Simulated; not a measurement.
Input and command of a calculation (plane waves; scalar-relativistic PAW potentials unless the input names others):

```yaml
crystal:
  lattice:
    - [3.164534309, 0.0, 0.0]
    - [-1.5822671544, 2.7405671027, 0.0]
    - [0.0, 0.0, 5.5124352]
  atoms:
    - { symbol: Sc, position: [0.3333333333, 0.6666666667, 0.25] }
    - { symbol: Sc, position: [0.6666666667, 0.3333333333, 0.75] }
basis:
  ecutwfc: "50 eV"
kpoints:
  mp_grid: { grid: [15, 15, 8] }
hamiltonian:
  xc: pbe
scf:
  occupations: { method: gaussian, width: 0.1 }
  max_iter: 60
output:
  forces: true
  eigenvalues: true
  stress: true
```

```bash
dft run input.yaml --threads 1 --pin off --max-ram 1331MiB --backend cpu --events-out ev --progress --plain --runs-dir out
```

Abridged log:
```
Pseudopotentials: kind: paw
Pseudopotential: Sc, paw, valence charge 11, recommended cutoff 420 eV (normal)
Functional definition: PBE
Crystal: 2 atoms, lattice volume = 47.807 Å³
Basis set: ecut = 50 eV, 37 PW (Γ), exchange–correlation on 16×16×30 points (8 copies of the dense FFT grid, shifted against one another)
Bands: 15, of which v1, the nominal top of the filled ones, is band 11 counted from 1 (10 counted from 0)
Symmetry: 24 space group operations
Space group: P63/mmc (ITA 194), of the structure as read, at distance tolerance 3.6e-5 Å
k-points: 135 of 1800
Initial density: superposition of atomic densities (neutral atoms: chi_scale 0, normalization atom), corrected by the library's trained network
Initial wavefunctions: pseudopotential atomic-orbital guess
Functional: x = pbe(κ = 0.804, μ = 0.21951497), c = pbe(β = 0.06672455)
SCF iter   1: F=—  HF=-3988.456232 eV  |F-HF|=—  |Δ(HF+E_count)|=         —  Δρ=7.32e-1  dr2=2.31e2  ethr=1.77e-3  ⟨swp⟩=1.0  Hψ=5166  notcnv=0
SCF iter   2: F=—  HF=-3885.971834 eV  |F-HF|=—  |Δ(HF+E_count)|=    1.02e2  Δρ=4.76e-1  dr2=1.05e2  ethr=1.77e-3  ⟨swp⟩=2.0  Hψ=5115  notcnv=0  defer=20
SCF iter   3: F=—  HF=-3801.945658 eV  |F-HF|=—  |Δ(HF+E_count)|=    8.40e1  Δρ=6.77e-2  dr2=3.09e0  ethr=1.77e-3  ⟨swp⟩=3.5  Hψ=5052  notcnv=0  defer=19
SCF iter   4: F=—  HF=-3800.436953 eV  |F-HF|=—  |Δ(HF+E_count)|=    1.51e0  Δρ=1.54e-2  dr2=5.91e-2  ethr=1.77e-3  ⟨swp⟩=2.2  Hψ=4560  notcnv=0  defer=25
SCF iter   5: F=—  HF=-3800.420645 eV  |F-HF|=—  |Δ(HF+E_count)|=   1.63e-2  Δρ=2.22e-3  dr2=2.34e-3  ethr=2.69e-4  ⟨swp⟩=1.1  Hψ=2105  notcnv=0  defer=25
SCF iter   6: F=—  HF=-3800.420079 eV  |F-HF|=—  |Δ(HF+E_count)|=   5.66e-4  Δρ=2.55e-4  dr2=3.27e-5  ethr=1.06e-5  ⟨swp⟩=1.0  Hψ=1999  notcnv=0  defer=25
SCF iter   7: F=—  HF=-3800.448859 eV  |F-HF|=—  |Δ(HF+E_count)|=   2.88e-2  Δρ=9.81e-5  dr2=5.58e-6  ethr=1.48e-7  ⟨swp⟩=2.0  Hψ=2464  notcnv=0  defer=25
SCF iter   8: F=—  HF=-3800.448858 eV  |F-HF|=—  |Δ(HF+E_count)|=   1.02e-6  Δρ=5.23e-5  dr2=1.60e-6  ethr=2.53e-8  ⟨swp⟩=1.0  Hψ=2007  notcnv=0  defer=25
SCF iter   9: F=-3800.448857 eV  HF=-3800.448857 eV  |F-HF|=4.04e-9  |Δ(HF+E_count)|=   4.36e-7  Δρ=3.43e-6  dr2=8.05e-9  ethr=4.55e-10  ⟨swp⟩=4.0  Hψ=8601  notcnv=0
the search or the solves at the SCF's close seem to have found levels that the self-consistency loop had missed (the run counts 1). By its estimate they hold under 1e-12 electrons; where the run keeps them, the occupations were computed again with them
SCF 1 converged in 9 iterations: F = -3800.448857 eV  dr2 = 8.05e-9
SCF converged after 9 iterations
Free energy (F): -3800.448857 eV
Harris-Foulkes:  -3800.448857 eV  (|F-HF|=4.04e-9)
Internal energy: -3800.434459 eV  (E = F + TS)
E sigma→0 (E₀):  -3800.441658 eV
Entropy (-TS):   -0.014399 eV (-7.199 meV/atom)
Fermi energy:    16.962232 eV
--- Forces (eV/Å), atoms counted from 1 ---
  atom   1  Sc     0.00000000     0.00000000     0.00000000
  atom   2  Sc     0.00000000     0.00000000     0.00000000
--- Stress (GPa, compression-positive) ---
     -116.363418       0.000000       0.000000
        0.000000    -116.363418       0.000000
        0.000000       0.000000     -89.711625
  P = ⅓ Tr σ = -107.4795 GPa (-1074.795 kbar)
```

Question: What should be changed?

Answer: The fault is a cutoff far too low (basis.ecutwfc: 420 → "50 eV", the first being the value of the sound run). Setting it back cures it. The log, from which this was withheld above, says: «Warning: basis.ecutwfc = 50 eV is below the records' recommended 420 eV, and the density's cutoff is lower with it unless basis.ecutrho_ratio is high enough to keep the records' density cutoff: compare with a run at a higher cutoff» The run converged all the same, with an energy at zero smearing 235.5 eV/atom above the reference's, pressure -107.48 GPa, largest force 0.000 eV/Å, no gap on the mesh, so convergence alone doesn't show that an input is right. A reference run from the same start on usual settings converged with pressure 2.16 GPa, largest force 0.000 eV/Å, no gap on the mesh.

Of two timed runs behind this (inputs of 2 atoms), the shorter took 5.9 s of wall time and the longer 16 s, on one thread (processor not recorded). For example: PBE single point, 16 s. The program was a development build.
